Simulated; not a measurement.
The system is MgSi.

```
Si Mg
1.0
     5.33040   -1.48281    0.00000
     5.33040    1.48281    0.00000
    -1.65271    0.00000    4.48063
Si Mg
2 2
Cartesian
  3.4431 0.0000 0.7096
  5.5650 0.0000 3.7710
  0.6088 0.0000 1.4071
  8.3993 0.0000 3.0735
```

The cell comes from a database or a generator and needn't be the stable form of this composition.

Base run:

```yaml
Program: an electronic-structure code
Functional: r2SCAN
Potentials_or_basis: built-in PAW
Cutoff: "500 eV (not typed: the program's choice for these potentials)"
k_mesh: 9 × 9 × 6
Occupations: fermi-dirac, width 0.05 eV
Spin: no spin polarisation
```

Its results: band gap on the k mesh none (metal or under the smearing width); pressure -0.7 GPa; largest force 0.216 eV/Å.

**Question.** The run is repeated on the same cell with these changes: functional from r2SCAN to LDA; cutoff from 500 eV (not typed: the program's choice for these potentials) to 420 eV (not typed: the program's choice for these potentials). What comes out?

**Answer.** Band gap on the k mesh none (metal or under the smearing width); pressure -2.7 GPa; largest force 0.198 eV/Å.

Caveats: the PAW data sets come from PBE, with cores solved anew for the run's functional, which leaves a small shift of forces and pressure.

Wall-clock times with 4 atoms in the input: LDA band structure, 7.8 s; r2SCAN band structure, 15 s. They ran on 2 threads of Arm Neoverse V2. The times give a sense of scale, and aren't a controlled comparison. The hosts were shared, so the times are rough. The program was a development build.
